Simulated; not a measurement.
# BaO: a single-point run

Aim: a sound single-point run of BaO. The structure is shown as the input types it.

Computed with an electronic-structure code (DFT, r2SCAN, all-electron LAPW, scalar-relativistic; levels and slopes on a fine mesh, independent-particle optical spectra, unless a step's input says otherwise).

### 1 The system as given

It takes space group Fm-3m (No. 225, cubic). The conventional cell has a = 5.544 Å, b = 5.544 Å, c = 5.544 Å, α = 90.00°, β = 90.00°, γ = 90.00°. Ba (site symmetry m-3m) has 6 O at 2.77 Å as nearest neighbours. O (site symmetry m-3m) is surrounded by 6 Ba at 2.77 Å.

Structure file:

```cif
data_structure
_symmetry_space_group_name_H-M 'P 1'
_symmetry_Int_Tables_number 1
_cell_length_a 3.9204
_cell_length_b 3.9204
_cell_length_c 3.9204
_cell_angle_alpha 60.000
_cell_angle_beta 60.000
_cell_angle_gamma 60.000
_cell_volume 42.61
loop_
_atom_site_label
_atom_site_type_symbol
_atom_site_fract_x
_atom_site_fract_y
_atom_site_fract_z
_atom_site_occupancy
Ba1 Ba 0.00000 0.00000 0.00000 1
O1 O 0.50000 0.50000 0.50000 1
```

### 2 Running it

The input, input.yaml:

```yaml
crystal:
  lattice:
    - [0.0, 2.7721139118, 2.7721139118]
    - [2.7721139118, 0.0, 2.7721139118]
    - [2.7721139118, 2.7721139118, 0.0]
  atoms:
    - { symbol: Ba, position: [0.0, 0.0, 0.0] }
    - { symbol: O, position: [0.5, 0.5, 0.5] }
kpoints:
  mp_grid: { grid: [8, 8, 8] }
scf:
  occupations: { method: fixed }
  max_iter: 50
hamiltonian:
  xc: r2scan
  pseudopotentials: { kind: all_electron, lapw: { basis_error: 0.001 } }
output:
  forces: true
  stress: true
  eigenvalues: true
  eigenstates:
    nscf_kmesh: { grid: [12, 12, 12] }
    de_dk: true
    e_range: [-9, 12.37712391427]
  optics:
    e_range: [0, 20]
    de: 0.2
    sigma: 0.15
    bands: { spectra_wanted_up_to: 20 }
    nscf_kmesh: { grid: [12, 12, 12] }
checkpoint:
  write: ck
  Write_wavefunctions: false
```

Run with:

```bash
dft run input.yaml --threads 1 --pin off --max-ram 3072MiB --backend cpu --events-out ev --progress --plain --runs-dir out
```

Log:

```text
Error: YAML parse error: error: line 33 column 3: unknown field `Write_wavefunctions`, expected one of write, write_every, write_wavefunctions, keep_orbitals_while_running, resume_inside_exchange_build, compress, read, density_extrapolation, follow_saved_moments, read_moments, post_process_only
  --> <input>:33:3
   |
31 | checkpoint:
32 |   write: ck
33 |   Write_wavefunctions: false
   |   ^ unknown field `Write_wavefunctions`, expected one of write, write_every, write_wavefunctions, keep_orbitals_while_running, resume_inside_exchange_build, compress, read, density_extrapolation, follow_saved_moments, read_moments, post_process_only
```

Run time: 0.02 s. Hardware: 1 thread of Intel Xeon Platinum 8488C (Sapphire Rapids), shared host; peak memory 0.028 GiB.

### 3 What went wrong

The run ended at the input check. Its message: «line 33 column 3: unknown field `Write_wavefunctions`, expected one of write, write_every, write_wavefunctions, keep_orbitals_while_running, ...»

In the input, checkpoint.Write_wavefunctions is false. One keyword is written wrongly, so the input can't be read.

Remedy: correct the name of the key.

### 4 Second try

Besides the cure, the input differs in scf.max_iter.

Edit input.yaml of step 2 so:

```diff
@@ -12,3 +12,2 @@
   occupations: { method: fixed }
-  max_iter: 50
 hamiltonian:
@@ -32,2 +31,2 @@
   write: ck
-  Write_wavefunctions: false
+  write_wavefunctions: false
```

Run with:

```bash
dft run input.yaml --threads 1 --pin off --max-ram 3072MiB --backend cpu --events-out ev --progress --plain --runs-dir out
```

Excerpt of the output:

```text
[...]
Basis set: ecut = 194.61253167091203 eV, 259 PW (Γ), exchange–correlation at level 3
[...]
k-points: 29 of 512
[...]
SCF iter   1: F=—  HF=-223455.422832 eV  |F-HF|=—  |Δ(HF+E_count)|=         —  Δρ=6.36e-2  dr2=3.07e0  dr2_τ=8.91e-1  ethr=9.04e-3  ⟨swp⟩=2.0  Hψ=4120  notcnv=0
preconditioner: auto → none  [insulator: Δε(μ)=5.513 eV  Ē_g=17.575 eV  n_scr=14 (ndim 8)  ℏωp=22.8 eV  f_vac=0.000  ε∞_Penn≈2.7]
SCF iter   2: F=—  HF=-223454.615261 eV  |F-HF|=—  |Δ(HF+E_count)|=   8.08e-1  Δρ=3.54e-2  dr2=9.10e-1  dr2_τ=1.87e0  ethr=9.03e-3  ⟨swp⟩=3.0  Hψ=2146  notcnv=0
[...]
SCF iter  10: F=—  HF=-223453.022526 eV  |F-HF|=—  |Δ(HF+E_count)|=   4.98e-9  Δρ=2.37e-7  dr2=2.45e-11  dr2_τ=1.04e-10  ethr=3.97e-12 (applied; sched 2.20e-12)  ⟨swp⟩=3.0  Hψ=2219  notcnv=0
SCF iter  11: F=-223453.022526 eV  HF=-223453.022526 eV  |F-HF|=5.82e-11  |Δ(HF+E_count)|=  6.40e-10  Δρ=5.73e-8  dr2=2.04e-12  dr2_τ=4.74e-12  ethr=3.62e-12 (applied; sched 1.00e-12)  ⟨swp⟩=2.0  Hψ=2059  notcnv=0
[...]
SCF converged after 11 iterations
Free energy (F): -223453.022526 eV
[...]
E sigma→0 (E₀):  -223453.022526 eV
Fermi energy:    11.053090 eV
[...]
  P = ⅓ Tr σ = 0.0031 GPa (0.031 kbar)
[...]
```

It took 29 s on 1 thread of Intel Xeon Platinum 8488C (Sapphire Rapids), shared host; peak memory 0.36 GiB.

### 5 Results

| quantity | value |
| --- | --- |
| first try | refused |
| cause | a misspelt key |
| second try | converged, 11 SCF cycles |
| total energy | -223453.0225 eV |
| pressure | 0.00 GPa |
| gap on the mesh | 2.37 eV |
| largest force | 0.000 eV/Å |

**Reading.** The second try converges in 11 SCF cycles. The gap of the reference lacks spin-orbit coupling, though the cell holds Ba.

The gaps are Kohn-Sham values of a semilocal functional, not quasiparticle or optical gaps. Such gaps usually fall short of the measured ones.
